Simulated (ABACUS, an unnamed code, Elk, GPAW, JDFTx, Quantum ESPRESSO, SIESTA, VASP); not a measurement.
GaSb: programs and potentials compared

```
Sb Ga
1.0
     0.00000    3.05900    3.05900
     3.05900    0.00000    3.05900
     3.05900    3.05900    0.00000
Sb Ga
1 1
Direct
  0.75000 0.75000 0.75000
  0.00000 0.00000 0.00000
```

Alike in all runs: task equation of state; functional PBE; k mesh 8 × 8 × 8; occupations fermi-dirac, width 0.05 eV; no spin polarisation; no spin-orbit coupling.

```json
{"program and potentials": "SIESTA, files PseudoDojo sr-pbe-0.4.1-standard, DZP (energy shift 0.003 Ry; two zetas on semicore shells)", "plane-wave cutoff (eV)": "-", "notes": "atomic basis; noisy fit", "equilibrium volume (Å³/atom)": "30.14", "bulk modulus (GPa)": "39.6"}
{"program and potentials": "VASP, PBE PAW files Ga_d, Sb, 520 eV", "plane-wave cutoff (eV)": "520", "notes": "-", "equilibrium volume (Å³/atom)": "30.05", "bulk modulus (GPa)": "44.3"}
{"program and potentials": "Quantum ESPRESSO, SSSP 1.3 efficiency PBE", "plane-wave cutoff (eV)": "952", "notes": "-", "equilibrium volume (Å³/atom)": "30.01", "bulk modulus (GPa)": "44.2"}
{"program and potentials": "unnamed code, unnamed-code PAW (earlier soft set)", "plane-wave cutoff (eV)": "420", "notes": "-", "equilibrium volume (Å³/atom)": "30.01", "bulk modulus (GPa)": "44.3"}
{"program and potentials": "GPAW, GPAW PAW data sets (gpaw-data 1.2.1)", "plane-wave cutoff (eV)": "600", "notes": "-", "equilibrium volume (Å³/atom)": "30.00", "bulk modulus (GPa)": "44.9"}
{"program and potentials": "ABACUS, PseudoDojo NC SR 0.4.1 PBE standard, plane waves", "plane-wave cutoff (eV)": "1102", "notes": "-", "equilibrium volume (Å³/atom)": "30.04", "bulk modulus (GPa)": "44.4"}
{"program and potentials": "JDFTx, PseudoDojo-SR-PBE-0.5-standard", "plane-wave cutoff (eV)": "1088", "notes": "-", "equilibrium volume (Å³/atom)": "30.04", "bulk modulus (GPa)": "44.4"}
{"program and potentials": "unnamed code, all-electron LAPW, scalar-relativistic", "plane-wave cutoff (eV)": "-", "notes": "-", "equilibrium volume (Å³/atom)": "30.01", "bulk modulus (GPa)": "44.3"}
{"program and potentials": "Elk, all-electron APW+lo, large basis", "plane-wave cutoff (eV)": "-", "notes": "-", "equilibrium volume (Å³/atom)": "30.01", "bulk modulus (GPa)": "44.7"}
```

The equilibrium volume spans 30.00 (GPAW, GPAW PAW data sets (gpaw-data 1.2.1)) to 30.14 Å³/atom (SIESTA, files PseudoDojo sr-pbe-0.4.1-standard, DZP (energy shift 0.003 Ry; two zetas on semicore shells)), with all-electron results at 30.01. The bulk modulus spans 39.6 (SIESTA, files PseudoDojo sr-pbe-0.4.1-standard, DZP (energy shift 0.003 Ry; two zetas on semicore shells)) to 44.9 GPa (GPAW, GPAW PAW data sets (gpaw-data 1.2.1)), with all-electron results at 44.3 to 44.7. The bulk modulus of SIESTA, files PseudoDojo sr-pbe-0.4.1-standard, DZP (energy shift 0.003 Ry; two zetas on semicore shells) lies far from the others; the cause wasn't traced. Rows in atomic bases carry the error of their basis and grid, which can be large.

Differences between rows come from potentials, basis sets and numerical settings, since the functional is the same but for its coding. Runs on potential files found faulty are left out.

Wall times with 2 atoms in the input, where recorded: PBE equation of state in the unnamed code (2 runs), 14 s to 2.1 min each on one thread. Each time covers all that its run computed. The hosts were shared with other jobs. The unnamed code was a development build. Quantum ESPRESSO was version 7.5.
